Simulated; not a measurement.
Quadrupolar parameters in Zr₃N₄ at a changed volume

The cell is an entry of the Crystallography Open Database (COD), relaxed with PBE at fixed cell and then changed (volume scaled by 0.96, ions relaxed).

Space group I-43d (No. 220); a = 6.6489 Å.

| site | Wyckoff | site symmetry | x | y | z |
| --- | --- | --- | --- | --- | --- |
| Zr | 12a | -4.. | 0.3750 | 0.0000 | 0.2500 |
| N | 16c | .3. | 0.0724 | 0.0724 | 0.0724 |

One atom of each set is listed; the run and its k-mesh use a cell of 14 atoms with edges of 5.76, 5.76, 5.76 Å.

Level of theory: DFT, PBE, plane waves and PAW, scalar-relativistic, 420 eV cutoff, Γ-centred 6×6×6 k-points, Fermi–Dirac smearing 0.02 eV.

V_zz is the principal component of the electric field gradient with the largest magnitude, η = (V_xx − V_yy)/V_zz and C_Q = eQV_zz/h.

⁹¹Zr: I = 5/2, Q = -176.0 mb; 14N: I = 1, Q = 20.44 mb. Q values from Pyykkö, Mol. Phys. 116, 1328 (2018).

Problem. Which values are expected at the nuclei?

Solution. 

```
site  atoms          first shell  V_xx, V_yy, V_zz (10²¹ V/m²)     η  C_Q (MHz)
  Zr      6   8 N at 2.22–2.38 Å            -3.74, -3.74, 7.48  0.00      -31.8
   N      8  6 Zr at 2.22–2.38 Å            -0.19, -0.19, 0.37  0.00      0.184
```

An axis of threefold or higher order runs through Zr and N, so V_zz lies along it and η is zero.

Without spin–orbit coupling (the program notes it for Zr) the gradients can shift by some per cent, and by up to a factor of two, as the program warns. With a gap of 0.9 eV on this mesh, small gradients can still move by 0.1 × 10²¹ V/m² or more as the k-mesh gets denser. At this changed cell the PBE pressure is 15 GPa.

The run behind this (14 atoms in its input) took 17 s of wall time on 4 threads of Intel Xeon Platinum 8259CL (Skylake/Cascade Lake), with a peak memory of 0.72 GiB. The command was `dft run input.yaml --threads 4 --pin off --max-ram 8192MiB --backend cpu --events-out ev --progress --plain --runs-dir out`. The host was shared with other jobs. The program was a development build.
